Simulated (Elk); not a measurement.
An Elk run on YSe with settings drawn from a wide range, so not all are converged; totals and levels move with the basis, and no second program has checked them. Method: DFT, Wu-Cohen GGA, all-electron APW+lo, Dirac cores, scalar-relativistic bands with second-variational spin-orbit coupling (Elk 11.2.3 with local patches). Elk's input is in atomic units.

Command: `OMP_NUM_THREADS=1 elk`

```
tasks
  0
  110
  115
  10
  21

xctype
  26

rgkmax
  6.5

gmaxvr
  16

lmaxapw
  9

lmaxo
  6

lmaxi
  3

nrmtscf
  2.5

nempty
  8

epspot
  1e-07

epsengy
  1e-05

maxscl
  60

swidth
  0.0005

stype
  3

lradstp
  4

mixtype
  3

hmaxvr
  4

nxlo
  1

tforce
  .false.

autolinengy
  .true.

spinorb
  .true.

sppath
  './'

avec
  0.00000000000 5.38855404437 5.38855404437
  5.38855404437 0.00000000000 5.38855404437
  5.38855404437 5.38855404437 0.00000000000

atoms
  2
  'Y.in'
  1
  0.500000000000 0.500000000000 0.500000000000   0.000 0.000 0.000
  'Se.in'
  1
  0.000000000000 0.000000000000 0.000000000000   0.000 0.000 0.000

ngridk
  7 7 7

wplot
  120 100 1
  -0.55 0.3

plot1d
  8 30
  0.0000000000 0.0000000000 0.0000000000
  0.5000000000 0.0000000000 0.5000000000
  0.6250000000 0.2500000000 0.6250000000
  0.3750000000 0.3750000000 0.7500000000
  0.0000000000 0.0000000000 0.0000000000
  0.5000000000 0.5000000000 0.5000000000
  0.5000000000 0.2500000000 0.7500000000
  0.5000000000 0.0000000000 0.5000000000
```

Muffin-tin radii in the species files: Y 2.06, Se 1.90 bohr.

The geometry is COD entry 1538958, unchecked; take it as a test cell.

What does the run give?

It refused before any iteration.
```
Error(init0): requested spin-polarised run with spin-unpolarised
 exchange-correlation functional
```

Time and hardware: the Elk run behind this (2 atoms in its input) lasted 0.01 s of wall time on one thread (processor not recorded).
